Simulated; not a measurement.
# Calculated gradients around a point defect for Li2S with nitrogen replacing S

Defect: nitrogen replacing S, cell charge -1, 24 atoms; a supercell of Li2S (antifluorite type, Fm-3m) built from a Materials Project structure (computed, not necessarily an observed phase), with all atoms left at the host's positions.

Space group Fm-3m (No. 225); a = 11.3407 Å.

| site | Wyckoff | site symmetry | x | y | z |
| --- | --- | --- | --- | --- | --- |
| Li1 | 32f | .3m | 0.3750 | 0.3750 | 0.3750 |
| Li4 | 32f | .3m | 0.8750 | 0.6250 | 0.6250 |
| N | 4a | m-3m | 0.0000 | 0.0000 | 0.0000 |
| S18 | 24d | m.mm | 0.2500 | 0.2500 | 0.0000 |
| S24 | 4b | m-3m | 0.5000 | 0.5000 | 0.5000 |

One atom of each set is listed; the run and its k-mesh use a cell of 24 atoms with edges of 8.02, 8.02, 8.02 Å.

The numbers come from a DFT calculation (PBE, plane waves and PAW, scalar-relativistic, 420 eV cutoff, Γ-centred 3×3×3 k-points, Fermi–Dirac smearing 0.01 eV, cell charge -1).

V_zz is the principal component of the electric field gradient with the largest magnitude, η = (V_xx − V_yy)/V_zz and C_Q = eQV_zz/h.

Moments used: Q(14N) = 20.44 mb; Q(7Li) = -40.10 mb; Q(33S) = -69.40 mb.

Problem. List the sites by distance from the defect with their parameters.

Solution. The run is not spin-polarised.

```
site  atoms alike  distance (Å)  to the next image (Å)  V_zz (10²¹ V/m²)     η  C_Q (MHz)
   N            1          0.00                   8.02              0.00     –          0
 Li4            8          2.46                   6.18             -0.12  0.00      0.120
 S18            6          4.01                   4.01             -1.81  0.01       3.04
 Li1            8          4.70                   4.70             0.018  0.00     -0.018
 S24            1          5.67                   5.67              0.00     –          0
```

In the pure host every site is cubic and has no gradient, so all of these come from the defect and its images; values under about 0.05 can also be numerical noise.

The impurity has 8 Li at 2.46 Å.

The defect repeats with the cell of 24 atoms, so it feels its images. S18, Li1 and S24 lie about as near to a second image as to the first, so V_zz and η there (zeros too) aren't those beside a lone defect. A uniform background compensates the cell's charge. With a gap of 0.8 eV on this mesh, small gradients can still move by 0.1 × 10²¹ V/m² or more as the k-mesh gets denser. The neighbours have not yet relaxed around the defect (largest force 1.1 eV/Å), and relaxing can change the values around it severalfold.

A run of the calculation behind this (24 atoms in its input) needed 15 s of wall time on one thread of Arm Neoverse V1. Launch command: `dft run input.yaml --threads 1 --pin off --max-ram 2560MiB --backend cpu --events-out ev --progress --plain --runs-dir out`. The machine was shared, and the program was a development build.
